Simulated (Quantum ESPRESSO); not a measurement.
# KNbO3 (Pm-3m) in Quantum ESPRESSO: notebook, part 2 of 4

Quantum ESPRESSO 7.5. The steps go on from the part before.

**3. Phonons, rev-vdW-DF2**

pw.in

```
&CONTROL
  calculation = 'scf'
  prefix = 'pwscf'
  outdir = './tmp'
  pseudo_dir = './pseudo'
  tprnfor = .true.
  tstress = .true.
  disk_io = 'low'
/
&SYSTEM
  ibrav = 0
  nat = 5
  ntyp = 3
  ecutwfc = 84
  nbnd = 28
  input_dft = 'vdw-df2-b86r'
  occupations = 'smearing'
  smearing = 'fd'
  degauss = 0.00367493
/
&ELECTRONS
  conv_thr = 1d-09
  electron_maxstep = 120
  mixing_beta = 0.5
/
ATOMIC_SPECIES
Nb    92.9064 Nb.upf
K     39.0983 K.upf
O     15.9990 O.upf
CELL_PARAMETERS angstrom
   4.0291827800    0.0000000000    0.0000000000
   0.0000000000    4.0291827800    0.0000000000
   0.0000000000    0.0000000000    4.0291827800
ATOMIC_POSITIONS crystal
Nb     0.5000000000    0.5000000000    0.5000000000
K      0.0000000000    0.0000000000    0.0000000000
O      0.5000000000    0.5000000000    0.0000000000
O      0.5000000000    0.0000000000    0.5000000000
O      0.0000000000    0.5000000000    0.5000000000
K_POINTS automatic
4 4 4 1 1 1
```

relax.in

```
&CONTROL
  calculation = 'vc-relax'
  prefix = 'pwscf'
  outdir = './tmp'
  pseudo_dir = './pseudo'
  tprnfor = .true.
  tstress = .true.
  disk_io = 'low'
  nstep = 40
  forc_conv_thr = 0.0001
  etot_conv_thr = 1d-06
/
&SYSTEM
  ibrav = 0
  nat = 5
  ntyp = 3
  ecutwfc = 84
  nbnd = 28
  input_dft = 'vdw-df2-b86r'
  occupations = 'smearing'
  smearing = 'fd'
  degauss = 0.00367493
/
&ELECTRONS
  conv_thr = 1d-09
  electron_maxstep = 120
  mixing_beta = 0.5
/
&IONS
  ion_dynamics = 'bfgs'
/
&CELL
  cell_dynamics = 'bfgs'
  press = 0
  press_conv_thr = 0.2
/
ATOMIC_SPECIES
Nb    92.9064 Nb.upf
K     39.0983 K.upf
O     15.9990 O.upf
CELL_PARAMETERS angstrom
   4.0291827800    0.0000000000    0.0000000000
   0.0000000000    4.0291827800    0.0000000000
   0.0000000000    0.0000000000    4.0291827800
ATOMIC_POSITIONS crystal
Nb     0.5000000000    0.5000000000    0.5000000000
K      0.0000000000    0.0000000000    0.0000000000
O      0.5000000000    0.5000000000    0.0000000000
O      0.5000000000    0.0000000000    0.5000000000
O      0.0000000000    0.5000000000    0.5000000000
K_POINTS automatic
4 4 4 1 1 1
```

scf2.in

```
&CONTROL
  calculation = 'scf'
  prefix = 'pwscf'
  outdir = './tmp'
  pseudo_dir = './pseudo'
  tprnfor = .true.
  tstress = .true.
  disk_io = 'low'
/
&SYSTEM
  ibrav = 0
  nat = 5
  ntyp = 3
  ecutwfc = 84
  nbnd = 28
  input_dft = 'vdw-df2-b86r'
  occupations = 'fixed'
/
&ELECTRONS
  conv_thr = 1d-13
  electron_maxstep = 120
  mixing_beta = 0.5
  startingpot = 'file'
  startingwfc = 'file'
/
ATOMIC_SPECIES
Nb    92.9064 Nb.upf
K     39.0983 K.upf
O     15.9990 O.upf
CELL_PARAMETERS angstrom
   4.0056171070    0.0000000000    0.0000000000
   0.0000000000    4.0056171070    0.0000000000
   0.0000000000    0.0000000000    4.0056171070
ATOMIC_POSITIONS crystal
Nb     0.5000000000    0.5000000000    0.5000000000
K      0.0000000000    0.0000000000    0.0000000000
O      0.5000000000    0.5000000000    0.0000000000
O      0.5000000000    0.0000000000    0.5000000000
O      0.0000000000    0.5000000000    0.5000000000
K_POINTS automatic
4 4 4 1 1 1
```

ph.in

```
phonons of KNbO3
&INPUTPH
  prefix = 'pwscf'
  outdir = './tmp'
  tr2_ph = 1d-16
  fildyn = 'dyn'
  niter_ph = 60
  alpha_mix(1) = 0.7
  epsil = .true.
/
0.0000000000 0.0000000000 0.0000000000
```

dynmat.in

```
&INPUT
  fildyn = 'dyn'
  asr = 'crystal'
  lperm = .true.
  filout = 'dynmat.disp'
  fileig = 'dynmat.eig'
/
```

dynmat_lo.in

```
&INPUT
  fildyn = 'dyn'
  asr = 'crystal'
  filout = 'dynmat_lo.disp'
  fileig = 'dynmat_lo.eig'
  q(1) = 0
  q(2) = 0
  q(3) = 1
/
```

Potentials or basis: PseudoDojo 0.4.1 SR PBE standard.

The run is started by

```
> OMP_NUM_THREADS=1 pw.x -in pw.in > pw.out
> OMP_NUM_THREADS=1 pw.x -in relax.in > relax.out
> OMP_NUM_THREADS=1 pw.x -in scf2.in > scf2.out
> OMP_NUM_THREADS=1 ph.x -in ph.in > ph.out
> OMP_NUM_THREADS=1 dynmat.x -in dynmat.in > dynmat.out
> OMP_NUM_THREADS=1 dynmat.x -in dynmat_lo.in > dynmat_lo.out
```

pw.out:

```text
This program is part of the open-source Quantum ESPRESSO suite
     for quantum simulation of materials; please cite
         "P. Giannozzi et al., J. Phys.:Condens. Matter 21 395502 (2009);
         "P. Giannozzi et al., J. Phys.:Condens. Matter 29 465901 (2017);
         "P. Giannozzi et al., J. Chem. Phys. 152 154105 (2020);
     in publications or presentations arising from this work. More details at

     IMPORTANT: XC functional enforced from input :
     Exchange-correlation= VDW-DF2-B86R
                           (   1   4  26   0   2   0   0)
     Any further DFT definition will be discarded
     Please, verify this is what you really want

     Message from routine setup:
     using ibrav=0 with symmetry is DISCOURAGED, use correct ibrav instead

     G-vector sticks info
     --------------------
     sticks:   dense  smooth     PW     G-vecs:    dense   smooth      PW
     Sum        1565    1565    437                45961    45961    6859

     Using Slab Decomposition

     bravais-lattice index     =            0
     lattice parameter (alat)  =       7.6141  a.u.
     unit-cell volume          =     441.4154 (a.u.)^3
     number of atoms/cell      =            5
     number of atomic types    =            3
     number of electrons       =        40.00
     number of Kohn-Sham states=           28
[... 116 lines left out ...]
     %%%%%%%%%%%%%%%%%%%%%%%%%%%%%%%%%%%%%%%%%%%%%%%%%%%%%%%%%%%%%%%%%%%%%%%%

     Starting wfcs are   27 randomized atomic wfcs +    1 random wfcs

     Self-consistent Calculation

     iteration #  1     ecut=    84.00 Ry     beta= 0.50
     Davidson diagonalization with overlap
     ethr =  1.00E-02,  avg # of iterations =  6.2

     total energy              =    -283.67565135 Ry
     estimated scf accuracy    <       2.41079487 Ry
[... 78 lines left out ...]
     iteration # 13     ecut=    84.00 Ry     beta= 0.50
     Davidson diagonalization with overlap
     ethr =  5.79E-12,  avg # of iterations =  2.5

     End of self-consistent calculation

          k = 0.1250 0.1250 0.1250 (  5743 PWs)   bands (ev):

   -46.8108 -22.9181 -22.9170 -22.9170 -19.1606  -8.8117  -8.4026  -8.4026
    -2.7392  -2.7392  -2.6650   5.3749   5.4875   5.4875   6.2869   6.2869
     6.6065   7.1332   7.1332   7.1929  10.3200  10.4360  10.4360  14.2506
    14.2506  15.4735  16.6321  16.6321
[... 17 lines left out ...]
   -46.8065 -22.9975 -22.9969 -22.9969 -19.1276  -7.8658  -7.7602  -7.7602
    -2.9025  -2.9025  -2.8057   3.2857   3.2857   4.0171   4.3245   4.4864
     4.4864   7.7939   7.7939   7.9210  12.7643  12.8313  12.8313  17.3436
    17.4068  17.4068  18.0785  18.0785

     the Fermi energy is     9.1213 ev

!    total energy              =    -284.58317145 Ry
     estimated scf accuracy    <          9.8E-10 Ry
     smearing contrib. (-TS)   =      -0.00000000 Ry
     internal energy E=F+TS    =    -284.58317145 Ry

     The total energy is F=E-TS. E is the sum of the following terms:
     one-electron contribution =     -72.83738949 Ry
     hartree contribution      =      57.70144260 Ry
     xc contribution           =     -64.18681020 Ry
     ewald contribution        =    -205.26041437 Ry

     convergence has been achieved in  13 iterations

     Forces acting on atoms (cartesian axes, Ry/au):

     atom    1 type  1   force =     0.00000000    0.00000000    0.00000000
     atom    2 type  2   force =     0.00000000    0.00000000    0.00000000
     atom    3 type  3   force =     0.00000000    0.00000000    0.00000000
     atom    4 type  3   force =     0.00000000    0.00000000    0.00000000
     atom    5 type  3   force =     0.00000000    0.00000000    0.00000000

     Total force =     0.000000     Total SCF correction =     0.000000

     Computing stress (Cartesian axis) and pressure

          total   stress  (Ry/bohr**3)                   (kbar)     P=      -31.17
  -0.00021186   0.00000000   0.00000000          -31.17        0.00        0.00
   0.00000000  -0.00021186   0.00000000            0.00      -31.17        0.00
   0.00000000   0.00000000  -0.00021186            0.00        0.00      -31.17

=------------------------------------------------------------------------------=
   JOB DONE.
=------------------------------------------------------------------------------=
```

relax.out:

```text
This program is part of the open-source Quantum ESPRESSO suite
     for quantum simulation of materials; please cite
         "P. Giannozzi et al., J. Phys.:Condens. Matter 21 395502 (2009);
         "P. Giannozzi et al., J. Phys.:Condens. Matter 29 465901 (2017);
         "P. Giannozzi et al., J. Chem. Phys. 152 154105 (2020);
[... 1020 lines left out ...]
   0.00000000  -0.00000088   0.00000000            0.00       -0.13        0.00
   0.00000000   0.00000000  -0.00000088            0.00        0.00       -0.13

=------------------------------------------------------------------------------=
   JOB DONE.
=------------------------------------------------------------------------------=
```

scf2.out:

```text
This program is part of the open-source Quantum ESPRESSO suite
     for quantum simulation of materials; please cite
         "P. Giannozzi et al., J. Phys.:Condens. Matter 21 395502 (2009);
         "P. Giannozzi et al., J. Phys.:Condens. Matter 29 465901 (2017);
         "P. Giannozzi et al., J. Chem. Phys. 152 154105 (2020);
[... 226 lines left out ...]
   0.00000000  -0.00000088   0.00000000            0.00       -0.13        0.00
   0.00000000   0.00000000  -0.00000088            0.00        0.00       -0.13

=------------------------------------------------------------------------------=
   JOB DONE.
=------------------------------------------------------------------------------=
```

Hardware: 1 thread of Arm Neoverse N1, shared host.

What came out:

```yaml
Free_energy: -3871.9623 eV
Relaxed_volume: 12.85 Å³/atom
Relaxed_cell: a = 4.006 Å, b = 4.006 Å, c = 4.006 Å, α = 90.00°, β = 90.00°, γ = 90.00°
Space_group_after_relaxing_to_0.05_Å: Pm-3m (No. 221)
Pressure_after_relaxing: 0.0 GPa
Electronic_dielectric_tensor_diagonal: 6.06
Born_charges_mean_of_the_diagonal: Nb +9.28; K +1.13; O -3.37 e
Highest_phonon_frequency_at_Γ_LO-TO_splitting_left_out: 487 cm⁻¹
Most_unstable_mode: 149i cm⁻¹
```

The path:
```tsv
step	energy change (eV)	largest force (eV/Å)	pressure (GPa)	volume (Å³)
1	0.0000	0.0000	-3.12	65.41
2	-0.0112	0.0000	-0.30	64.38
3	-0.0113	0.0000	0.01	64.27
4	-0.0113	0.0000	0.00	64.27
```

Final structure:
```yaml
crystal:
  lattice:
    - [4.00562, 0.00000, 0.00000]
    - [0.00000, 4.00562, 0.00000]
    - [0.00000, 0.00000, 4.00562]
  atoms:
    - { symbol: Nb, position: [0.50000, 0.50000, 0.50000] }
    - { symbol: K, position: [0.00000, 0.00000, 0.00000] }
    - { symbol: O, position: [0.50000, 0.50000, 0.00000] }
    - { symbol: O, position: [0.50000, 0.00000, 0.50000] }
    - { symbol: O, position: [0.00000, 0.50000, 0.50000] }
```

Phonon frequencies in cm⁻¹ (negative: imaginary):
| q point | frequencies |
| --- | --- |
| (0.000, 0.000, 0.000) | -149 -149 -149 15 15 15 189 189 189 269 269 269 487 487 487 |

Electronic dielectric tensor:
```
6.06 0.00 0.00
0.00 6.06 0.00
0.00 0.00 6.06
```

Born effective charge tensors (e):
atom 1, Nb
```
9.28 0.00 0.00
0.00 9.28 0.00
0.00 0.00 9.28
```
atom 2, K
```
1.13 0.00 0.00
0.00 1.13 0.00
0.00 0.00 1.13
```
atom 3, O
```
-1.64  0.00  0.00
 0.00 -1.64  0.00
 0.00  0.00 -6.83
```
atom 4, O
```
-1.64  0.00  0.00
 0.00 -6.83  0.00
 0.00  0.00 -1.64
```
atom 5, O
```
-6.83  0.00  0.00
 0.00 -1.64  0.00
 0.00  0.00 -1.64
```

Optical modes at Γ, degenerate ones joined, polar ones without the macroscopic field:
```tsv
cm⁻¹	components	symmetry	active in	IR intensity, summed ((D/Å)²/amu)
149i	3	T1u	IR	239.72
190	3	T1u	IR	7.07
269	3	T2u	silent	0.00
487	3	T1u	IR	48.67
```

Zone-centre frequencies without and with the macroscopic field along z (cm⁻¹):
```tsv
	optical modes in rising order
without	149i 149i 149i 190 190 190 269 269 269 487 487 487
with the field	149i 149i 184 190 190 269 269 269 414 487 487 765
```

Caveat: the mesh is thin for the dielectric tensor, Born charges and intensities, which usually come out too large; the potentials were made for another functional, which shifts forces and pressure; some modes are imaginary; the Born charges break their sum rule by 0.28 e, a sign of too thin a mesh.

**4. Phonons, vdW-DF-cx**

pw.in, as its differences from that of step 3:

```diff
@@ -15,3 +15,3 @@
   nbnd = 28
-  input_dft = 'vdw-df2-b86r'
+  input_dft = 'vdw-df-cx'
   occupations = 'smearing'
```

relax.in, as its differences from that of step 3:

```diff
@@ -18,3 +18,3 @@
   nbnd = 28
-  input_dft = 'vdw-df2-b86r'
+  input_dft = 'vdw-df-cx'
   occupations = 'smearing'
```

scf2.in, as its differences from that of step 3:

```diff
@@ -15,3 +15,3 @@
   nbnd = 28
-  input_dft = 'vdw-df2-b86r'
+  input_dft = 'vdw-df-cx'
   occupations = 'fixed'
@@ -30,5 +30,5 @@
 CELL_PARAMETERS angstrom
-   4.0056171070    0.0000000000    0.0000000000
-   0.0000000000    4.0056171070    0.0000000000
-   0.0000000000    0.0000000000    4.0056171070
+   3.9929667254    0.0000000000    0.0000000000
+   0.0000000000    3.9929667254    0.0000000000
+   0.0000000000    0.0000000000    3.9929667254
 ATOMIC_POSITIONS crystal
```

ph.in is that of step 3.

dynmat.in is that of step 3.

dynmat_lo.in is that of step 3.

Potentials or basis: PseudoDojo 0.4.1 SR PBE standard.

The run is started by

```
> OMP_NUM_THREADS=1 pw.x -in pw.in > pw.out
> OMP_NUM_THREADS=1 pw.x -in relax.in > relax.out
> OMP_NUM_THREADS=1 pw.x -in scf2.in > scf2.out
> OMP_NUM_THREADS=1 ph.x -in ph.in > ph.out
> OMP_NUM_THREADS=1 dynmat.x -in dynmat.in > dynmat.out
> OMP_NUM_THREADS=1 dynmat.x -in dynmat_lo.in > dynmat_lo.out
```

pw.out:

```text
This program is part of the open-source Quantum ESPRESSO suite
     for quantum simulation of materials; please cite
         "P. Giannozzi et al., J. Phys.:Condens. Matter 21 395502 (2009);
         "P. Giannozzi et al., J. Phys.:Condens. Matter 29 465901 (2017);
         "P. Giannozzi et al., J. Chem. Phys. 152 154105 (2020);
     in publications or presentations arising from this work. More details at

     IMPORTANT: XC functional enforced from input :
     Exchange-correlation= VDW-DF-CX
                           (   1   4  27   0   1   0   0)
     Any further DFT definition will be discarded
     Please, verify this is what you really want

     Message from routine setup:
     using ibrav=0 with symmetry is DISCOURAGED, use correct ibrav instead

     G-vector sticks info
     --------------------
     sticks:   dense  smooth     PW     G-vecs:    dense   smooth      PW
     Sum        1565    1565    437                45961    45961    6859

     Using Slab Decomposition

     bravais-lattice index     =            0
     lattice parameter (alat)  =       7.6141  a.u.
     unit-cell volume          =     441.4154 (a.u.)^3
     number of atoms/cell      =            5
     number of atomic types    =            3
     number of electrons       =        40.00
     number of Kohn-Sham states=           28
     kinetic-energy cutoff     =      84.0000  Ry
     charge density cutoff     =     336.0000  Ry
     scf convergence threshold =      1.0E-09
     mixing beta               =       0.5000
[... 114 lines left out ...]
     Starting wfcs are   27 randomized atomic wfcs +    1 random wfcs

     Self-consistent Calculation

     iteration #  1     ecut=    84.00 Ry     beta= 0.50
     Davidson diagonalization with overlap
     ethr =  1.00E-02,  avg # of iterations =  6.2

     total energy              =    -283.34016344 Ry
     estimated scf accuracy    <       2.34552252 Ry
[... 71 lines left out ...]
     iteration # 12     ecut=    84.00 Ry     beta= 0.50
     Davidson diagonalization with overlap
     ethr =  4.69E-11,  avg # of iterations =  2.0

     End of self-consistent calculation

          k = 0.1250 0.1250 0.1250 (  5743 PWs)   bands (ev):

   -46.7363 -22.8613 -22.8602 -22.8602 -19.1125  -8.7894  -8.3796  -8.3796
    -2.6900  -2.6900  -2.6163   5.3905   5.5041   5.5041   6.3031   6.3031
     6.6268   7.1524   7.1524   7.2106  10.3385  10.4552  10.4552  14.2823
    14.2823  15.5722  16.7598  16.7598
[... 17 lines left out ...]
   -46.7319 -22.9416 -22.9410 -22.9410 -19.0798  -7.8383  -7.7326  -7.7326
    -2.8517  -2.8517  -2.7553   3.2978   3.2978   4.0251   4.3366   4.4978
     4.4978   7.8140   7.8140   7.9408  12.7980  12.8661  12.8661  17.4069
    17.4577  17.4577  18.1296  18.1296

     the Fermi energy is     9.0759 ev

!    total energy              =    -284.22338976 Ry
     estimated scf accuracy    <          9.9E-10 Ry
     smearing contrib. (-TS)   =      -0.00000000 Ry
     internal energy E=F+TS    =    -284.22338976 Ry

     The total energy is F=E-TS. E is the sum of the following terms:
     one-electron contribution =     -72.80077146 Ry
     hartree contribution      =      57.64348897 Ry
     xc contribution           =     -63.80569290 Ry
     ewald contribution        =    -205.26041437 Ry

     convergence has been achieved in  12 iterations

     Forces acting on atoms (cartesian axes, Ry/au):

     atom    1 type  1   force =     0.00000000    0.00000000    0.00000000
     atom    2 type  2   force =     0.00000000    0.00000000    0.00000000
     atom    3 type  3   force =     0.00000000    0.00000000    0.00000000
     atom    4 type  3   force =     0.00000000    0.00000000    0.00000000
     atom    5 type  3   force =     0.00000000    0.00000000    0.00000000

     Total force =     0.000000     Total SCF correction =     0.000000

     Computing stress (Cartesian axis) and pressure

          total   stress  (Ry/bohr**3)                   (kbar)     P=      -47.85
  -0.00032528   0.00000000   0.00000000          -47.85        0.00        0.00
   0.00000000  -0.00032528   0.00000000            0.00      -47.85        0.00
   0.00000000   0.00000000  -0.00032528            0.00        0.00      -47.85

=------------------------------------------------------------------------------=
   JOB DONE.
=------------------------------------------------------------------------------=
```

What came out:

| Property | Result |
| --- | --- |
| Free energy | -3867.0827 eV |
| Relaxed volume | 12.73 Å³/atom |
| Relaxed cell | a = 3.993 Å, b = 3.993 Å, c = 3.993 Å, α = 90.00°, β = 90.00°, γ = 90.00° |
| Space group after relaxing (to 0.05 Å) | Pm-3m (No. 221) |
| Pressure after relaxing | 0.0 GPa |
| Electronic dielectric tensor (diagonal) | 6.05 |
| Born charges (mean of the diagonal) | Nb +9.26; K +1.13; O -3.37 e |
| Highest phonon frequency at Γ, LO-TO splitting left out | 492 cm⁻¹ |
| Most unstable mode | 136i cm⁻¹ |

Step by step:
```csv
step,energy change (eV),largest force (eV/Å),pressure (GPa),volume (Å³)
1,0.0000,0.0000,-4.79,65.41
2,-0.0265,0.0000,-0.48,63.83
3,-0.0268,0.0000,0.02,63.66
4,-0.0268,0.0000,0.00,63.66
```

Final structure:
```yaml
crystal:
  lattice:
    - [3.99297, 0.00000, 0.00000]
    - [0.00000, 3.99297, 0.00000]
    - [0.00000, 0.00000, 3.99297]
  atoms:
    - { symbol: Nb, position: [0.50000, 0.50000, 0.50000] }
    - { symbol: K, position: [0.00000, 0.00000, 0.00000] }
    - { symbol: O, position: [0.50000, 0.50000, 0.00000] }
    - { symbol: O, position: [0.50000, 0.00000, 0.50000] }
    - { symbol: O, position: [0.00000, 0.50000, 0.50000] }
```

Levels at points of the mesh, in eV from the valence-band top:
```
           k point  band 17  band 18  band 19  band 20  band 21  band 22  band 23  band 24
(0.12, 0.12, 0.12)    -1.30    -0.80    -0.80    -0.76     2.49     2.61     2.61     6.65
```

Phonon frequencies in cm⁻¹ (negative: imaginary):
| q point | frequencies |
| --- | --- |
| (0.000, 0.000, 0.000) | -136 -136 -136 14 14 14 189 189 189 270 270 270 492 492 492 |

Electronic dielectric tensor:
```
6.05 0.00 0.00
0.00 6.05 0.00
0.00 0.00 6.05
```

Born effective charge tensors (e):
atom 1, Nb
```
9.26 0.00 0.00
0.00 9.26 0.00
0.00 0.00 9.26
```
atom 2, K
```
1.13 0.00 0.00
0.00 1.13 0.00
0.00 0.00 1.13
```
atom 3, O
```
-1.64  0.00  0.00
 0.00 -1.64  0.00
 0.00  0.00 -6.82
```
atom 4, O
```
-1.64  0.00  0.00
 0.00 -6.82  0.00
 0.00  0.00 -1.64
```
atom 5, O
```
-6.82  0.00  0.00
 0.00 -1.64  0.00
 0.00  0.00 -1.64
```

Optical modes at Γ, degenerate ones joined, polar ones without the macroscopic field:
| cm⁻¹ | components | symmetry | active in | IR intensity, summed ((D/Å)²/amu) |
| --- | --- | --- | --- | --- |
| 136i | 3 | T1u | IR | 234.33 |
| 190 | 3 | T1u | IR | 7.93 |
| 270 | 3 | T2u | silent | 0.00 |
| 492 | 3 | T1u | IR | 52.57 |

Zone-centre frequencies without and with the macroscopic field along z (cm⁻¹):
```
                                     optical modes in rising order
       without  136i 136i 136i 190 190 190 270 270 270 492 492 492
with the field   136i 136i 184 190 190 270 270 270 414 492 492 774
```

Caveat: the mesh is thin for the dielectric tensor, Born charges and intensities, which usually come out too large; the potentials were made for another functional, which shifts forces and pressure; some modes are imaginary; the Born charges break their sum rule by 0.29 e, a sign of too thin a mesh.

(Continued in part 3 of 4.)
